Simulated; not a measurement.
# YbI2 (P-3m1): notebook, part 2 of 2

**4. Single point, PBEsol, collinear spin, ferromagnetic start**

Input file input.yaml:

```yaml
crystal:
  lattice:
    - [4.4956981404, 0.0, 0.0]
    - [-2.2478490702, 3.8933887973, 0.0]
    - [0.0, 0.0, 7.697032]
  atoms:
    - { symbol: Yb, position: [0.0, 0.0, 0.0], spin: 1.2 }
    - { symbol: I, position: [0.6666666667, 0.3333333333, 0.230881] }
    - { symbol: I, position: [0.3333333333, 0.6666666667, 0.769119] }
hamiltonian:
  xc: pbesol
  pseudopotentials: { kind: paw }
magnetization:
  spin_polarized: true
  initial_magnetization: 1.2
  spin_locking: { lock_magnetization: hard }
kpoints:
  mp_grid: { grid: [6, 6, 3] }
scf:
  occupations: { method: fermi_dirac, width: 0.05 }
  lower_state_search: "off"
output:
  forces: true
  stress: true
  eigenvalues: true
  write_density: true
  write_potential: true
  elf: true
  volumetric_format: npy
```

Potentials or basis: built-in PAW.

Command:

```bash
$ dft run input.yaml --threads 2 --pin off --max-ram 5632MiB --backend cpu --events-out ev --progress --plain --runs-dir out
```

What it wrote:

```text
Warning: output.stress: scf.convergence.dr2_threshold = 1e-7 eV (the SCF's general default) is looser than the 3e-10 eV advised for a printed stress (1e-10 eV for each atom of the cell: 3). What an SCF threshold leaves in a stress goes as its square root, and in the free energy as the threshold itself, and one threshold admits the most on a small cell: of the crystals measured, under no hybrid functional and no lock of the moments, on runs that ended without the residual-converged pass, on stresses that held no estimate of that error, the worst erred by over 100 MPa in a component at 1e-7 eV an atom and by under 5 at 1e-10. Set scf.convergence.dr2_threshold to 3e-10 eV or tighter. The threshold is an SCF's pass mark: one that does not reach it within its budget of iterations ends unconverged, or closes short of it on a stop that the run arms, and scf.convergence.dr2_threshold's page says what that costs each kind of run
Warning: RAYON_NUM_THREADS=2 ignored (pool sized by the plan → 2); use --threads N
Engine: dft, x86_64-unknown-linux-gnu
Pseudopotentials: kind: paw
Pseudopotential: Yb, paw, valence charge 24, recommended cutoff 420 eV (normal), Yb.paw
Pseudopotential: I, paw, valence charge 17, recommended cutoff 420 eV (normal), I.paw
Functional definition: PBEsol
  exchange = pbesol_x
  correlation = pbesol_c
Crystal: 3 atoms, lattice volume = 134.725 Å³
[... 65 lines left out ...]
--- Forces (eV/Å), atoms counted from 1 ---
  atom   1  Yb     0.00000000    -0.00000000     0.00000000
  atom   2  I      0.00000000     0.00000000    -0.37457688
  atom   3  I      0.00000000    -0.00000000     0.37457688
  max |Σ_I F_I| component: 5.26e-31 eV/Å
--- Stress (GPa, compression-positive) ---
       -3.049319      -0.000000       0.000000
       -0.000000      -3.049319       0.000000
        0.000000       0.000000      -1.839188
  P = ⅓ Tr σ = -2.6459 GPa (-26.459 kbar)
--- Band table (eV; the first three rows and the last of 34) ---
  k-point 0 ↑: bands = ["-46.7908", "-39.3289", "-39.3289", "-39.3288", "-39.3288", "-39.3227", "-39.3227", "-39.3225", "-39.3225", "-39.3186", "-39.3186", "-18.9270", "-18.9211", "-18.9211", "-7.3846", "-6.9611", "1.4483", "3.0521", "3.0521", "3.3672", "3.4298", "3.4298", "3.7782", "3.8452", "3.8452", "3.8588", "4.1401", "4.2197", "4.2197", "7.6396", "8.3845", "8.3845", "8.5628", "9.2002", "10.0193", "10.0193"]
  k-point 1 ↑: bands = ["-46.7908", "-39.3289", "-39.3289", "-39.3288", "-39.3288", "-39.3227", "-39.3227", "-39.3225", "-39.3225", "-39.3186", "-39.3186", "-18.9270", "-18.9211", "-18.9211", "-7.3529", "-6.9993", "1.6818", "3.0699", "3.0699", "3.1128", "3.4197", "3.4197", "3.7779", "3.8453", "3.8453", "3.8588", "3.9161", "4.2012", "4.2012", "7.8721", "8.3689", "8.3689", "9.0326", "9.3491", "10.1261", "10.1261"]
  k-point 2 ↑: bands = ["-46.7907", "-39.3289", "-39.3288", "-39.3288", "-39.3288", "-39.3228", "-39.3227", "-39.3226", "-39.3225", "-39.3186", "-39.3185", "-18.9319", "-18.9241", "-18.9234", "-7.2904", "-6.9520", "1.6096", "2.6997", "3.0284", "3.0380", "3.3833", "3.4084", "3.7824", "3.8447", "3.8458", "3.8625", "3.8874", "4.0763", "4.0837", "7.9243", "8.6456", "8.7393", "8.7421", "9.6112", "10.0926", "10.5789"]
  k-point 16 ↓: bands = ["-46.4841", "-39.3259", "-39.3259", "-39.3259", "-39.3258", "-39.3187", "-39.3187", "-39.3187", "-39.3186", "-39.3133", "-39.3133", "-18.6683", "-18.6683", "-18.6004", "-6.8952", "-6.8952", "1.9392", "2.2742", "2.2742", "2.8615", "3.1436", "3.1436", "4.1908", "4.2054", "4.2054", "4.2569", "4.2569", "4.2755", "4.3151", "9.0647", "9.2517", "9.2517", "10.4582", "10.6827", "10.6827", "11.8592"]
```

rho_z.tsv:

```text
# z_ang	rho[e/angstrom^3]	rho_spin[e/angstrom^3]
# format = dft-planar-average/11
# lattice	4.495698140	0.000000000	0.000000000
# lattice	-2.247849070	3.893388797	0.000000000
# lattice	0.000000000	0.000000000	7.697032000
# sites	3
# site	70	0.000000000	0.000000000	0.000000000
# site	53	2.247849070	1.297796266	1.777098445
# site	53	0.000000000	2.595592532	5.919933555
0.000000	1.533916e0	5.285456e-2
0.142538	1.394656e0	4.813936e-2
0.285075	1.059245e0	3.623148e-2
0.427613	6.973522e-1	2.319866e-2
0.570151	4.332107e-1	1.468246e-2
0.712688	2.919795e-1	1.127408e-2
[... 46 lines left out ...]
7.411957	1.059245e0	3.623148e-2
7.554494	1.394656e0	4.813936e-2
```

Wall time 8.7 s (2 threads of AMD EPYC 7R43 (Zen 3), shared host); peak memory 0.52 GiB.

What came out:

- Free energy: -28544.2055 eV
- Pressure: -2.6 GPa
- Largest force: 0.375 eV/Å
- Net moment: 1.20 μB per cell
- Absolute moment: 1.20 μB per cell
- Site moments: Yb +0.76; I +0.03 μB

Forces in eV/Å, atoms in the order of the input:
```
Yb   0.000  0.000  0.000
I    0.000  0.000 -0.375
I    0.000  0.000  0.375
```

Stress tensor (GPa, compression positive):
```
-3.05  0.00  0.00
 0.00 -3.05  0.00
 0.00  0.00 -1.84
```

Caveat: spin-orbit coupling is left out, which moves the levels of the heavy elements; this functional lacks dispersion, which binds the layers, so the pressure and a relaxed spacing across them are unreliable; the total moment is fixed, so each spin has its own Fermi level; without U or exact exchange the f levels are misplaced, which can shift volumes; the PAW data sets come from PBE, with cores solved anew for the run's functional, which leaves a small shift of forces and pressure; the thresholds are loose for stress. The state reached can hang on the start; a lower one may exist.

**5. Summary**

| fixed moment (μB) | pressure (GPa) | moment (μB) | largest force (eV/Å) |
| --- | --- | --- | --- |
| 0.8 | -2.1 | 0.80 | 0.30 |
| 1.0 | -2.4 | 1.00 | 0.34 |
| 1.2 | -2.6 | 1.20 | 0.37 |

Alike in all rows: task single point; level PBEsol; potentials or basis built-in PAW; spin collinear, ferromagnetic start; cell as given; k mesh 6 × 6 × 3; cutoff (eV) 420; smearing fermi-dirac 0.05 eV.

Caveats: spin-orbit coupling is left out, which moves the levels of the heavy elements; this functional lacks dispersion, which binds the layers, so the pressure and a relaxed spacing across them are unreliable; the total moment is fixed, so each spin has its own Fermi level; without U or exact exchange the f levels are misplaced, which can shift volumes; the PAW data sets come from PBE, with cores solved anew for the run's functional, which leaves a small shift of forces and pressure; the thresholds are loose for stress.

Total energies depend on the potentials used, so only differences within one code and one set of settings carry meaning.
